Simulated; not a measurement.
# CaF2: random displacements

The task, for CaF2: see what random moves of the atoms cost.

Method: DFT r2SCAN, scalar-relativistic, plane waves, PAW.

**1. The structure to begin with**

It takes space group Fm-3m (No. 225, cubic). The conventional cell has a = 5.462 Å, b = 5.462 Å, c = 5.462 Å, α = 90.00°, β = 90.00°, γ = 90.00°. Ca (site symmetry m-3m) is surrounded by 8 F at 2.37 Å. F (site symmetry -43m) has 4 Ca at 2.37 Å in its first shell of neighbours.

As a file:

```cif
data_structure
_symmetry_space_group_name_H-M 'P 1'
_symmetry_Int_Tables_number 1
_cell_length_a 5.4625
_cell_length_b 5.4625
_cell_length_c 5.4625
_cell_angle_alpha 90.000
_cell_angle_beta 90.000
_cell_angle_gamma 90.000
_cell_volume 163.00
loop_
_atom_site_label
_atom_site_type_symbol
_atom_site_fract_x
_atom_site_fract_y
_atom_site_fract_z
_atom_site_occupancy
Ca1 Ca 0.00000 0.50000 0.50000 1
Ca2 Ca 0.50000 0.00000 0.50000 1
Ca3 Ca 0.50000 0.50000 0.00000 1
Ca4 Ca 0.00000 0.00000 0.00000 1
F1 F 0.25000 0.25000 0.25000 1
F2 F 0.75000 0.75000 0.25000 1
F3 F 0.75000 0.25000 0.75000 1
F4 F 0.25000 0.75000 0.75000 1
F5 F 0.75000 0.75000 0.75000 1
F6 F 0.25000 0.25000 0.75000 1
F7 F 0.25000 0.75000 0.25000 1
F8 F 0.75000 0.25000 0.25000 1
```

The cell is taken as given, not relaxed at this level.

**2. The reference cell**

The cell is repeated 4 times, 12 atoms in all. The reference gives a free energy of -13792.4713 eV, pressure -1.12 GPa, largest force 0.000 eV/Å and gap on the mesh 7.96 eV. It was computed beforehand with the settings of the runs below.

**3. The scan: random displacements**

All atoms are moved at random with no net shift, in some cells together with a random strain.

**4. Point rms move = 0.056 Å**

input.yaml

```yaml
crystal:
  lattice:
    - [5.4625, 0.0, 0.0]
    - [0.0, -5.4625, 0.0]
    - [0.0, 0.0, -5.4625]
  atoms:
    - { symbol: Ca, position: [-0.001813459, 0.498563158, 0.5017106564] }
    - { symbol: Ca, position: [0.4976502668, 0.0044487747, 0.4962743458] }
    - { symbol: Ca, position: [0.5034800411, 0.485458909, 0.0002502737] }
    - { symbol: Ca, position: [0.0036251586, 0.0004548928, 0.0036057242] }
    - { symbol: F, position: [0.2438464181, 0.2563680373, 0.2544949573] }
    - { symbol: F, position: [0.7330849857, 0.7444120237, 0.2614376686] }
    - { symbol: F, position: [0.7529133673, 0.246937722, 0.7409172735] }
    - { symbol: F, position: [0.254133288, 0.7500094109, 0.746474796] }
    - { symbol: F, position: [0.7596189168, 0.7475344985, 0.7511098136] }
    - { symbol: F, position: [0.2520640067, 0.2526188829, 0.7453081063] }
    - { symbol: F, position: [0.249281266, 0.7513343576, 0.2487046022] }
    - { symbol: F, position: [0.7521157439, 0.2618593327, 0.2497117824] }
basis:
  ecutwfc: 500
kpoints:
  mp_grid: { grid: [4, 4, 4] }
hamiltonian:
  xc: r2scan
scf:
  occupations: { method: gaussian, width: 0.05 }
output:
  forces: true
  stress: true
  eigenvalues: true
```

Run with:

```
> dft run input.yaml --threads 2 --pin off --max-ram 5120MiB --backend cpu --events-out ev --progress --plain --runs-dir out
```

The log of the run, cut to the lines that bear on the results:

```text
Warning: RAYON_NUM_THREADS=2 ignored (pool sized by the plan → 2); use --threads N
[...]
Pseudopotentials: kind: paw
Pseudopotential: Ca, paw, valence charge 10, recommended cutoff 500 eV (meta_gga), Ca.paw
Pseudopotential: F, paw, valence charge 7, recommended cutoff 500 eV (meta_gga), F.paw
Functional definition: r2SCAN
[...]
Crystal: 12 atoms, lattice volume = 162.995 Å³
Basis set: ecut = 500 eV, 4139 PW (Γ), exchange–correlation on 160×160×160 points (64 copies of the dense FFT grid, shifted against one another)
Bands: 60, of which v1, the nominal top of the filled ones, is band 48 counted from 1 (47 counted from 0)
Symmetry: 1 space group operations
Space group: P1 (ITA 1), of the structure as read, at distance tolerance 5.5e-5 Å
k-points: 36 of 64 (time reversal used)
[...]
SCF iter   1: F=—  HF=-13792.076627 eV  |F-HF|=—  |Δ(HF+E_count)|=         —  Δρ=9.72e-3  dr2=1.47e-1  dr2_τ=2.75e-1  ethr=1.77e-3  ⟨swp⟩=10.1  Hψ=10743  notcnv=0  defer=1
[...]
SCF iter   7: F=-13792.357215 eV  HF=-13792.357215 eV  |F-HF|=1.13e-8  |Δ(HF+E_count)|=   5.97e-8  Δρ=5.09e-6  dr2=4.89e-8  dr2_τ=2.48e-9  ethr=1.04e-10  ⟨swp⟩=11.0  Hψ=8451  notcnv=0
[...]
SCF converged after 7 iterations
Free energy (F): -13792.357215 eV
[...]
E sigma→0 (E₀):  -13792.357215 eV
Fermi energy:    6.755543 eV
[...]
--- Forces (eV/Å), atoms counted from 1 ---
  atom   1  Ca     0.08204649    -0.37998222    -0.03466214
  atom   2  Ca     0.04228450     0.33260245    -0.17181214
  atom   3  Ca    -0.12606289    -0.70693556     0.15710902
  atom   4  Ca    -0.11510484     0.24532886     0.17639369
  atom   5  F      0.19094518     0.22486421     0.22815991
  atom   6  F      0.37722936    -0.27393152     0.30981305
  atom   7  F     -0.04015378     0.08192696    -0.28365601
  atom   8  F      0.06741915    -0.06101028    -0.13103389
[...]
--- Stress (GPa, compression-positive) ---
       -0.791553       0.191959      -0.232627
        0.191959      -0.927327       0.303325
       -0.232627       0.303325      -0.848632
  P = ⅓ Tr σ = -0.8558 GPa (-8.558 kbar)
--- Band table (eV; the first three rows and the last of 36) ---
[...]
```

Run time: 36 s. Hardware: 2 threads of Arm Neoverse V1, shared host; peak memory 0.75 GiB.

**5. rms move = 0.091 Å**

input.yaml

```yaml
crystal:
  lattice:
    - [5.4625, 0.0, 0.0]
    - [0.0, -5.4625, 0.0]
    - [0.0, 0.0, -5.4625]
  atoms:
    - { symbol: Ca, position: [-0.014236971, 0.5216785088, 0.4985403064] }
    - { symbol: Ca, position: [0.4988500237, -0.0114007287, 0.4903174436] }
    - { symbol: Ca, position: [0.5013173771, 0.4856079749, 0.0224776979] }
    - { symbol: Ca, position: [0.0153970375, -0.0004512536, 0.0054374166] }
    - { symbol: F, position: [0.2468331686, 0.2586581504, 0.2555090242] }
    - { symbol: F, position: [0.7387162664, 0.7479908784, 0.2397968613] }
    - { symbol: F, position: [0.7489682228, 0.2323986767, 0.7439960147] }
    - { symbol: F, position: [0.257382281, 0.7401257969, 0.7489802154] }
    - { symbol: F, position: [0.7476637399, 0.7566232359, 0.7387100006] }
    - { symbol: F, position: [0.249871676, 0.2620669899, 0.7434506004] }
    - { symbol: F, position: [0.2533589951, 0.7509031204, 0.2620401258] }
    - { symbol: F, position: [0.755878183, 0.2557986501, 0.2507442931] }
basis:
  ecutwfc: 500
kpoints:
  mp_grid: { grid: [4, 4, 4] }
hamiltonian:
  xc: r2scan
scf:
  occupations: { method: gaussian, width: 0.05 }
output:
  forces: true
  stress: true
  eigenvalues: true
```

Run with:

```
> dft run input.yaml --threads 2 --pin off --max-ram 5120MiB --backend cpu --events-out ev --progress --plain --runs-dir out
```

The log of the run, cut to the lines that bear on the results:

```text
Warning: RAYON_NUM_THREADS=2 ignored (pool sized by the plan → 2); use --threads N
[...]
Pseudopotentials: kind: paw
Pseudopotential: Ca, paw, valence charge 10, recommended cutoff 500 eV (meta_gga), Ca.paw
Pseudopotential: F, paw, valence charge 7, recommended cutoff 500 eV (meta_gga), F.paw
Functional definition: r2SCAN
[...]
Crystal: 12 atoms, lattice volume = 162.995 Å³
Basis set: ecut = 500 eV, 4139 PW (Γ), exchange–correlation on 160×160×160 points (64 copies of the dense FFT grid, shifted against one another)
Bands: 60, of which v1, the nominal top of the filled ones, is band 48 counted from 1 (47 counted from 0)
Symmetry: 1 space group operations
Space group: P1 (ITA 1), of the structure as read, at distance tolerance 5.5e-5 Å
k-points: 36 of 64 (time reversal used)
[...]
SCF converged after 7 iterations
Free energy (F): -13792.129153 eV
[...]
E sigma→0 (E₀):  -13792.129153 eV
Fermi energy:    6.865997 eV
[...]
--- Forces (eV/Å), atoms counted from 1 ---
  atom   1  Ca     0.40146011     0.89836866    -0.48151276
  atom   2  Ca     0.06099982    -0.71896375    -0.78951803
  atom   3  Ca    -0.13911884    -0.16581706     1.24954778
  atom   4  Ca    -0.37894091    -0.24166199     0.65086658
  atom   5  F      0.02776934     0.30023221     0.11492422
  atom   6  F      0.40889301    -0.25376941     0.02905636
  atom   7  F      0.06613684    -0.43600857    -0.26648481
  atom   8  F     -0.18882584    -0.40624643    -0.33767435
[...]
--- Stress (GPa, compression-positive) ---
       -0.313024      -0.233752      -0.557539
       -0.233752      -0.281082       0.215334
       -0.557539       0.215334      -0.661180
  P = ⅓ Tr σ = -0.4184 GPa (-4.184 kbar)
--- Band table (eV; the first three rows and the last of 36) ---
[...]
```

It took 37 s on 2 threads of Arm Neoverse V1, shared host; peak memory 0.75 GiB.

**6. At rms move = 0.471 Å**

input.yaml

```yaml
crystal:
  lattice:
    - [5.4021420055, -0.0665317615, -0.0050384909]
    - [0.0665317615, -5.5242135776, 0.2214259785]
    - [0.0050384909, 0.2214259785, -5.5658379717]
  atoms:
    - { symbol: Ca, position: [-0.0162606669, 0.618346618, 0.4529319411] }
    - { symbol: Ca, position: [0.5257120469, -0.1249715068, 0.5206058785] }
    - { symbol: Ca, position: [0.4991829488, 0.4635860912, 0.04461269] }
    - { symbol: Ca, position: [-0.0096597331, -0.0018165936, -0.0216113103] }
    - { symbol: F, position: [0.2320602444, 0.2271288458, 0.2436899184] }
    - { symbol: F, position: [0.7408730805, 0.7203056209, 0.2014551863] }
    - { symbol: F, position: [0.8461240687, 0.2010711247, 0.7585998665] }
    - { symbol: F, position: [0.2181399082, 0.7623082024, 0.7064480334] }
    - { symbol: F, position: [0.687577104, 0.752138719, 0.8345556302] }
    - { symbol: F, position: [0.2559587758, 0.2722751231, 0.8199805931] }
    - { symbol: F, position: [0.2503650752, 0.7679200655, 0.2733299766] }
    - { symbol: F, position: [0.7699271475, 0.3417076898, 0.1654015962] }
basis:
  ecutwfc: 500
kpoints:
  mp_grid: { grid: [4, 4, 4] }
hamiltonian:
  xc: r2scan
scf:
  occupations: { method: gaussian, width: 0.05 }
output:
  forces: true
  stress: true
  eigenvalues: true
```

Run with:

```
> dft run input.yaml --threads 2 --pin off --max-ram 5120MiB --backend cpu --events-out ev --progress --plain --runs-dir out
```

The log of the run, cut to the lines that bear on the results:

```text
[...]
SCF converged after 8 iterations
Free energy (F): -13783.577432 eV
[...]
E sigma→0 (E₀):  -13783.577432 eV
Fermi energy:    6.710823 eV
[...]
--- Forces (eV/Å), atoms counted from 1 ---
  atom   1  Ca    -0.01038810     5.04575594    -1.26281258
  atom   2  Ca    -0.79649427    -3.72765813    -0.58901406
  atom   3  Ca    -6.86055385    -1.84162639     3.93058529
  atom   4  Ca     2.16220355     0.33321032    -2.81677696
  atom   5  F      0.41751877    -0.48079509    -1.47600055
  atom   6  F      0.18035319    -4.14031750    -2.52533065
  atom   7  F     -3.31220886    -1.46952122     4.12152279
  atom   8  F      0.19716556    -0.15424019    -1.74162732
[...]
--- Stress (GPa, compression-positive) ---
       26.264858       3.338291     -10.770245
        3.338291      11.503649      -4.349592
      -10.770245      -4.349592      21.077812
  P = ⅓ Tr σ = 19.6154 GPa (196.154 kbar)
--- Band table (eV; the first three rows and the last of 36) ---
[...]
```

Wall time 38 s (2 threads of Arm Neoverse V1, shared host); peak memory 0.81 GiB.

**7. At rms move = 0.301 Å**

input.yaml

```yaml
crystal:
  lattice:
    - [5.3434683804, -0.1302326478, 0.2678691138]
    - [0.1302326478, -5.6604629638, -0.2175125037]
    - [-0.2678691138, -0.2175125037, -5.8388608378]
  atoms:
    - { symbol: Ca, position: [0.0044450798, 0.4400753056, 0.4632326827] }
    - { symbol: Ca, position: [0.527267898, -0.0155785658, 0.5311981421] }
    - { symbol: Ca, position: [0.445277192, 0.4927002306, -0.0303609011] }
    - { symbol: Ca, position: [0.0085709472, -0.0078977732, -0.0309609646] }
    - { symbol: F, position: [0.2742558623, 0.2973759019, 0.2469432802] }
    - { symbol: F, position: [0.7891270668, 0.7864991244, 0.2739634647] }
    - { symbol: F, position: [0.7424773264, 0.2481010562, 0.8121234105] }
    - { symbol: F, position: [0.2766874799, 0.7856586527, 0.7420739246] }
    - { symbol: F, position: [0.6594405626, 0.7713483424, 0.7656352121] }
    - { symbol: F, position: [0.2348381926, 0.2270125314, 0.7446853112] }
    - { symbol: F, position: [0.2859455308, 0.7294208377, 0.257877632] }
    - { symbol: F, position: [0.7516668615, 0.2452843562, 0.2235888055] }
basis:
  ecutwfc: 500
kpoints:
  mp_grid: { grid: [4, 4, 4] }
hamiltonian:
  xc: r2scan
scf:
  occupations: { method: gaussian, width: 0.05 }
output:
  forces: true
  stress: true
  eigenvalues: true
```

Run with:

```
> dft run input.yaml --threads 2 --pin off --max-ram 5120MiB --backend cpu --events-out ev --progress --plain --runs-dir out
```

The log of the run, cut to the lines that bear on the results:

```text
Warning: RAYON_NUM_THREADS=2 ignored (pool sized by the plan → 2); use --threads N
[...]
Pseudopotentials: kind: paw
Pseudopotential: Ca, paw, valence charge 10, recommended cutoff 500 eV (meta_gga), Ca.paw
Pseudopotential: F, paw, valence charge 7, recommended cutoff 500 eV (meta_gga), F.paw
Functional definition: r2SCAN
[...]
Crystal: 12 atoms, lattice volume = 175.832 Å³
Basis set: ecut = 500 eV, 4473 PW (Γ), exchange–correlation on 160×180×180 points (64 copies of the dense FFT grid, shifted against one another)
Bands: 60, of which v1, the nominal top of the filled ones, is band 48 counted from 1 (47 counted from 0)
Symmetry: 1 space group operations
Space group: P1 (ITA 1), of the structure as read, at distance tolerance 5.6e-5 Å
k-points: 36 of 64 (time reversal used)
[...]
SCF converged after 8 iterations
Free energy (F): -13788.221151 eV
[...]
E sigma→0 (E₀):  -13788.221151 eV
Fermi energy:    6.092233 eV
[...]
--- Forces (eV/Å), atoms counted from 1 ---
  atom   1  Ca    -0.47581425    -1.51932805     0.92395754
  atom   2  Ca    -1.92015891    -3.14501814     4.98755529
  atom   3  Ca     1.35630574     0.18743475    -1.17245803
  atom   4  Ca     0.19222682     1.05114349    -1.99690859
  atom   5  F     -0.61527541     1.42748830    -0.09883577
  atom   6  F      0.17581778     0.60770214    -0.27784920
  atom   7  F     -0.48346360    -0.65019513     2.08868380
  atom   8  F     -4.19239584     0.50930289    -0.02240508
[...]
--- Stress (GPa, compression-positive) ---
        8.037141       3.347184      -3.869989
        3.347184       2.561968      -5.959510
       -3.869989      -5.959510      -1.015770
  P = ⅓ Tr σ = 3.1944 GPa (31.944 kbar)
--- Band table (eV; the first three rows and the last of 36) ---
[...]
```

It took 39 s on 2 threads of Arm Neoverse V1, shared host; peak memory 0.83 GiB.

**8. All points together**

Collected from the runs (energy zero: the undisturbed cell):

```csv
rms move (Å),ΔE (meV/atom),largest force (eV/Å),shortest distance (Å),pressure (GPa),gap on the mesh (eV)
0.000,0.0,0.00,2.37,-1.1,7.96
0.056,9.5,0.74,2.28,-0.9,7.82
0.091,28.5,1.27,2.25,-0.4,7.58
0.301,354.2,7.44,1.82,3.2,5.95
0.471,741.2,9.23,1.75,19.6,4.95
```

**9. What came out**

| quantity | value |
| --- | --- |
| costliest cell | 741.2 meV/atom at an rms move of 0.471 Å |

**Reading.** The cost runs from 9.5 to 741.2 meV/atom. Energy over the square of the rms move lies between 3.0 and 3.9 eV/Å² per atom; a harmonic solid under isotropic random moves would keep it roughly constant, while strain and close contacts change it. The gap on the mesh stays between 4.95 and 7.96 eV.
